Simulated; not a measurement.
input.yaml for ScIn3

```yaml
crystal:
  lattice:
    - [4.46, 0.0, 0.0]
    - [0.0, 4.46, 0.0]
    - [0.0, 0.0, 4.46]
  atoms:
    - { symbol: Sc, position: [0.0, 0.0, 0.0] }
    - { symbol: In, position: [0.0, 0.5, 0.5] }
    - { symbol: In, position: [0.5, 0.0, 0.5] }
    - { symbol: In, position: [0.5, 0.5, 0.0] }
basis:
  ecutwfc: 360
kpoints:
  mp_grid: { grid: [4, 4, 4] }
hamiltonian:
  xc: pbe
scf:
  occupations: { method: gaussian, width: 0.1 }
output:
  forces: true
  stress: true
  eigenvalues: true
```

Command:

```bash
dft run input.yaml --threads 1 --pin off --max-ram 1331MiB --backend cpu --events-out ev --progress --plain --runs-dir out
```

From the log (HF is the Harris–Foulkes energy, dr2 the density residual in eV):

```text
Warning: basis.ecutwfc = 360 eV is below the records' recommended 420 eV, and the density's cutoff is lower with it unless basis.ecutrho_ratio is high enough to keep the records' density cutoff: compare with a run at a higher cutoff
Pseudopotential: Sc, paw, valence charge 11, recommended cutoff 420 eV (normal)
Pseudopotential: In, paw, valence charge 13, recommended cutoff 420 eV (normal)
Crystal: 4 atoms, lattice volume = 88.717 Å³
Basis set: ecut = 360 eV, 1357 PW (Γ), exchange–correlation on 60×60×60 points (8 copies of the dense FFT grid, shifted against one another)
Bands: 30, of which v1, the nominal top of the filled ones, is band 25 counted from 1 (24 counted from 0)
Symmetry: 48 space group operations
Space group: Pm-3m (ITA 221), of the structure as read, at distance tolerance 4.5e-5 Å
k-points: 10 of 64
Initial density: superposition of atomic densities, corrected by the library's trained network
SCF iter   1: HF=-18930.562759 eV  Δρ=2.72e-3  dr2=1.15e-2
SCF iter   2: HF=-18930.561333 eV  Δρ=1.84e-3  dr2=5.95e-3
SCF iter   3: HF=-18930.559854 eV  Δρ=3.34e-4  dr2=1.54e-4
SCF iter   4: HF=-18930.559831 eV  Δρ=1.50e-4  dr2=1.63e-5
SCF iter   5: HF=-18930.559788 eV  Δρ=4.83e-5  dr2=2.70e-6
SCF iter   6: HF=-18930.559788 eV  Δρ=1.42e-5  dr2=1.50e-7
SCF iter   7: F=-18930.559788 eV  HF=-18930.559788 eV  Δρ=2.62e-6  dr2=6.69e-9
SCF 1 converged in 7 iterations: F = -18930.559788 eV  dr2 = 6.69e-9
SCF converged after 7 iterations
Free energy (F): -18930.559788 eV
E sigma→0 (E₀):  -18930.551775 eV
Entropy (-TS):   -0.016026 eV (-4.006 meV/atom)
Fermi energy:    12.347249 eV
--- Forces (eV/Å), atoms counted from 1 ---
  atom   1  Sc    -0.00000000     0.00000000     0.00000000
  atom   2  In     0.00000000     0.00000000     0.00000000
  atom   3  In     0.00000000    -0.00000000     0.00000000
  atom   4  In    -0.00000000    -0.00000000     0.00000000
--- Stress (GPa, compression-positive) ---
        4.101532      -0.000000       0.000000
        0.000000       4.101532       0.000000
        0.000000       0.000000       4.101532
  P = ⅓ Tr σ = 4.1015 GPa (41.015 kbar)
```

These settings were drawn at random to show what each does; none of the numbers is a converged property of the crystal.

Of two timed runs behind this (PBE single point; inputs of 4 atoms), the shorter needed 3.7 s of wall time and the longer 4.3 s, on one thread (processor not recorded). The program was a development build.
